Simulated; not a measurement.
# Ti2Pd: trial inputs, part 2 of 2

The task: vary one input for Ti2Pd at random, run each variation, and where one fails, undo its changes one group at a time.

DFT PBE, scalar-relativistic, plane waves, PAW for the reference; the trials change it, as their inputs show. Earlier steps stand in the parts before.

These settings were drawn at random to show what each does; none of the numbers is a converged property of the crystal.

The input of step 2, to which the differences refer:

```yaml
crystal:
  lattice:
    - [-1.545, 1.545, 5.027]
    - [1.545, -1.545, 5.027]
    - [1.545, 1.545, -5.027]
  atoms:
    - { symbol: Ti, position: [0.34, 0.34, 0.0] }
    - { symbol: Ti, position: [0.66, 0.66, 0.0] }
    - { symbol: Pd, position: [0.0, 0.0, 0.0] }
basis:
  ecutwfc: 420
kpoints:
  mp_grid: { grid: [6, 6, 6] }
hamiltonian:
  xc: pbe
scf:
  occupations: { method: gaussian, width: 0.1 }
output:
  forces: true
  stress: true
  eigenvalues: true
```

## (9) Trial 6

File input.yaml:

```yaml
crystal:
  lattice:
    - [-1.6139748669, 1.6139748669, 5.2514250201]
    - [1.6139748669, -1.6139748669, 5.2514250201]
    - [1.6139748669, 1.6139748669, -5.2514250201]
  atoms:
    - { symbol: Ti, position: [0.34, 0.34, 0.0], spin: 0.5 }
    - { symbol: Ti, position: [0.66, 0.66, 0.0], spin: -0.5 }
    - { symbol: Pd, position: [0.0, 0.0, 0.0], spin: -0.5 }
basis:
  ecutwfc: "37 Ry"
  xc_grid: 4
kpoints:
  mp_grid: { kspacing: 0.89 }
hamiltonian:
  xc: pw92
  dispersion: none
scf:
  occupations: { method: gaussian, width: 0.01 }
  lower_state_search: "off"
  n_extra_bands: 3
  eigensolver: { kind: davidson, full_accuracy: true }
  max_iter: 80
output:
  forces: true
  stress: true
  eigenvalues: true
  populations: true
magnetization:
  spin_polarized: true
```

Launch:

```bash
> dft run input.yaml --threads 1 --pin off --max-ram 1331MiB --backend cpu --events-out ev --progress --plain --runs-dir out
```

Standard output:

```text
Warning: the band count 24 (scf.n_extra_bands) hosts the net moment |M| = 0.5000 μB (N_el = 42) but caps the reachable moment at 2·n_bands − N_el = 6.0000 μB, below the 27 bands that the automatic rule leaves for it — a moment growing past the seed, or the majority channel's smearing tail, pins there with fewer empty majority states than that count leaves; raise or omit scf.n_extra_bands unless the cap is intended
Warning: RAYON_NUM_THREADS=1 ignored (pool sized by the plan → 1); use --threads N
basis.fft_grid_basis auto: the FFT boxes are laid along the combinations [[1, 0, 1], [0, 1, 1], [0, 0, 1]] of the cell's own vectors, 3.228, 3.228 and 5.726 Å long. The dense box has 24×24×45 points. Along the cell's own vectors, as sized, it would have 45×45×45, 3.52 times as many. Of the 8 symmetry operations that the crystal satisfies within crystal.symmetry.tolerance (time reversal apart; of a slab, those that keep its plane) the dense box along the cell's own vectors carries 8, and the one as laid loses 6 of those. basis.fft_grid_basis: typed keeps the cell's own vectors: state it where this run's energies or levels are differenced outside the engine with another run's, or held beside a run that keeps those vectors.
scf.n_extra_bands = 3 over 21 filled bands (N_el = 42.0): the run solves 24 bands
Engine: dft, x86_64-unknown-linux-gnu
Pseudopotentials: kind: paw
Pseudopotential: Ti, paw, valence charge 12, recommended cutoff 420 eV (normal), Ti.paw
Pseudopotential: Pd, paw, valence charge 18, recommended cutoff 420 eV (normal), Pd.paw
Functional definition: SPW92
  exchange = slater_x
  correlation = pw_c
Crystal: 3 atoms, lattice volume = 54.718 Å³
Basis set: ecut = 503.410645550778 eV, 1411 PW (Γ), FFT grids on a1+a3, a2+a3, a3, exchange–correlation on 96×96×180 points (64 copies of the dense FFT grid, shifted against one another)
Bands: 24, of which v1, the nominal top of the filled ones, is band 21 counted from 1 (20 counted from 0)
Symmetry: 8 space group operations
Space group: I4mm (ITA 107), of the structure as read, at distance tolerance 3.8e-5 Å
Magnetic group: BNS 107.227 (UNI 887), of the structure as read, at distance tolerance 3.8e-5 Å
k-points: 13 of 64 (time reversal used)
Non-local potential: Ti, projectors of the file, l = 0: 3, l = 1: 2, l = 2: 3, l = 3: 1
Non-local potential: Pd, projectors of the file, l = 0: 2, l = 1: 2, l = 2: 2, l = 3: 1
PAW form: soft (Blöchl's): semilocal exchange-correlation on the pseudo side does not see the compensation charge
PAW frozen core: Ti, regenerated for the run's functional, and the local potential with it (the file was generated under x = pbe(κ = 0.804, μ = 0.2195149727645171), c = pbe(β = 0.06672455060314922))
PAW frozen core: Pd, regenerated for the run's functional, and the local potential with it (the file was generated under x = pbe(κ = 0.804, μ = 0.2195149727645171), c = pbe(β = 0.06672455060314922))
PAW one-centre angular grid: Ti, 590 points (default); XC on 64 Gauss nodes
PAW one-centre angular grid: Pd, 590 points (default); XC on 64 Gauss nodes
Initial density: superposition of atomic densities (chi_scale 0.1, normalization cell, long waves kept (reshape's long-wave potential 0.01 eV rms))
Starting moments: Σ|m| = 1.5 μB on 3 of 3 sites
Initial wavefunctions: pseudopotential atomic-orbital guess
Functional: x = slater, c = lda
SCF iter   1: F=—  HF=-11769.539339 eV  |F-HF|=—  |Δ(HF+E_count)|=         —  Δρ=3.01e-1 (↑2.73e-1 ↓3.01e-1)  dr2=4.12e2  dr2_m=1.52e-1  M=-0.213 μB ∫|m|=0.870 μB  β_m=0.30  ethr=1.37e-12 (applied; sched 1.00e-12)  ⟨swp⟩=20.0  Hψ=9454  notcnv=64  reapply=10
preconditioner: auto → Kerker (q_TF=auto, 2.611 Å⁻¹)  [metal: Δε(μ)=0.009 eV  Ē_g=2.780 eV  σ=0.010 eV  W_gap=0.46  n_scr=12 (ndim 8)  ℏωp=21.3 eV  f_vac=0.000  D(μ)=11.35/eV (n_scr^D=214)]
spin=Collinear: Kerker preconditioning applied to the charge; magnetization (m = ρ↑ − ρ↓) channel mixes plain (no charge-response kernel on spin).
SCF iter   2: F=—  HF=-11750.651669 eV  |F-HF|=—  |Δ(HF+E_count)|=    1.89e1  Δρ=1.10e-1 (↑1.10e-1 ↓9.34e-2)  dr2=2.34e1  dr2_m=2.65e-1  M=-0.031 μB ∫|m|=0.249 μB  β_m=0.30  ethr=1.58e-12 (applied; sched 1.00e-12)  ⟨swp⟩=18.3  Hψ=7480  notcnv=4  reapply=12
preconditioner: auto → none  [insulator: Δε(μ)=0.012 eV  Ē_g=5.084 eV  σ=0.010 eV  W_gap=0.58  n_scr=12 (ndim 8)  ℏωp=21.3 eV  f_vac=0.000  D(μ)=3.93/eV (n_scr^D=42)  ε∞_Penn≈18.6]
SCF iter   3: F=—  HF=-11747.356294 eV  |F-HF|=—  |Δ(HF+E_count)|=    3.30e0  Δρ=6.31e-2 (↑6.31e-2 ↓5.01e-2)  dr2=9.88e0  dr2_m=1.18e-1  M=-0.062 μB ∫|m|=0.288 μB  β_m=0.30  ethr=1.55e-12 (applied; sched 1.00e-12)  ⟨swp⟩=18.4  Hψ=7165  notcnv=6  reapply=3
SCF iter   4: F=—  HF=-11746.162176 eV  |F-HF|=—  |Δ(HF+E_count)|=    1.19e0  Δρ=3.05e-2 (↑3.05e-2 ↓1.95e-2)  dr2=2.33e0  dr2_m=5.66e-2  M=-0.059 μB ∫|m|=0.291 μB  β_m=0.30  ethr=1.51e-12 (applied; sched 1.00e-12)  ⟨swp⟩=17.8  Hψ=6578  notcnv=8  reapply=2
SCF iter   5: F=—  HF=-11746.005170 eV  |F-HF|=—  |Δ(HF+E_count)|=   1.57e-1  Δρ=2.37e-2 (↑1.42e-2 ↓2.37e-2)  dr2=1.71e0  dr2_m=3.12e-2  M=0.062 μB ∫|m|=0.285 μB  β_m=0.30  ethr=1.49e-12 (applied; sched 1.00e-12)  ⟨swp⟩=18.0  Hψ=6751  notcnv=13  reapply=2
SCF iter   6: F=—  HF=-11745.905396 eV  |F-HF|=—  |Δ(HF+E_count)|=   9.98e-2  Δρ=8.40e-3 (↑8.40e-3 ↓5.44e-3)  dr2=4.55e-2  dr2_m=1.75e-2  M=-0.050 μB ∫|m|=0.250 μB  β_m=0.30  ethr=1.45e-12 (applied; sched 1.00e-12)  ⟨swp⟩=16.0  Hψ=6016  notcnv=0
Mixer restart at iter 6: flushing history
spin-set hold released at iteration 6 (site moments contracting): the magnetisation degrees of freedom join the quasi-Newton model from the next iteration; the mixer history was flushed
SCF iter   7: F=—  HF=-11745.933623 eV  |F-HF|=—  |Δ(HF+E_count)|=   2.82e-2  Δρ=1.40e-2 (↑6.88e-3 ↓1.40e-2)  dr2=5.07e-1  dr2_m=1.20e-2  M=0.060 μB ∫|m|=0.227 μB  β_m=0.13  ethr=1.48e-12 (applied; sched 1.00e-12)  ⟨swp⟩=15.7  Hψ=5713  notcnv=0  recentre
SCF iter   8: F=—  HF=-11745.907968 eV  |F-HF|=—  |Δ(HF+E_count)|=   2.57e-2  Δρ=8.57e-3 (↑8.57e-3 ↓4.14e-3)  dr2=7.40e-2  dr2_m=1.35e-2  M=-0.056 μB ∫|m|=0.237 μB  β_m=0.02  ethr=1.52e-12 (applied; sched 1.00e-12)  ⟨swp⟩=15.8  Hψ=5712  notcnv=0
SCF iter   9: F=—  HF=-11745.904654 eV  |F-HF|=—  |Δ(HF+E_count)|=   3.31e-3  Δρ=5.58e-3 (↑5.58e-3 ↓5.44e-3)  dr2=7.23e-3  dr2_m=1.26e-2  M=-0.028 μB ∫|m|=0.218 μB  β_m=0.03  ethr=1.52e-12 (applied; sched 1.00e-12)  ⟨swp⟩=15.7  Hψ=4925  notcnv=0
SCF iter  10: F=—  HF=-11745.906287 eV  |F-HF|=—  |Δ(HF+E_count)|=   1.63e-3  Δρ=4.32e-3 (↑4.23e-3 ↓4.32e-3)  dr2=2.21e-3  dr2_m=8.07e-3  M=-0.027 μB ∫|m|=0.190 μB  β_m=0.08  ethr=1.50e-12 (applied; sched 1.00e-12)  ⟨swp⟩=15.8  Hψ=5025  notcnv=0
```

Run time: 40 s. Hardware: 1 thread of an x86-64 CPU, shared host.

The run hit its time limit, so its numbers aren't used.

The trial was not followed further.

## (10) Results

This closing draws on all 2 parts.

```
trial                                                                                                                                                                                   keys drawn  first outcome          set back  last run, energy against the reference (per atom)  its CPU time
    1                                                                                                                                                                              the occupations      converged              none                                           16.6 meV         4.4 s
    2                                                                                                                                                             the Hubbard term, the band count        refused  the Hubbard term                                           0.00 meV           4 s
    3                                                                                                          the charge, the wavefunction cutoff, the SCF limits, the potentials, the functional      converged              none                                                n/a         3.3 s
    4                                                                                                                                                the band count, the structure, the SCF limits      converged              none                                            856 meV           5 s
    5                                                                                                                                                                             the Hubbard term      converged              none                                                n/a          13 s
    6  the band count, the structure, the dispersion correction, the wavefunction cutoff, the k-points, the occupations, the solver, the spin settings, the functional, the grid and accuracy keys        timeout              none                                                n/a          37 s
```

Of the 6 drawn inputs in this table 4 converged at once. Energies (at zero smearing) are compared only where functional, U, dispersion, potentials, charge, fields and number of atoms are the reference's. Settings here are deliberately varied, not converged.
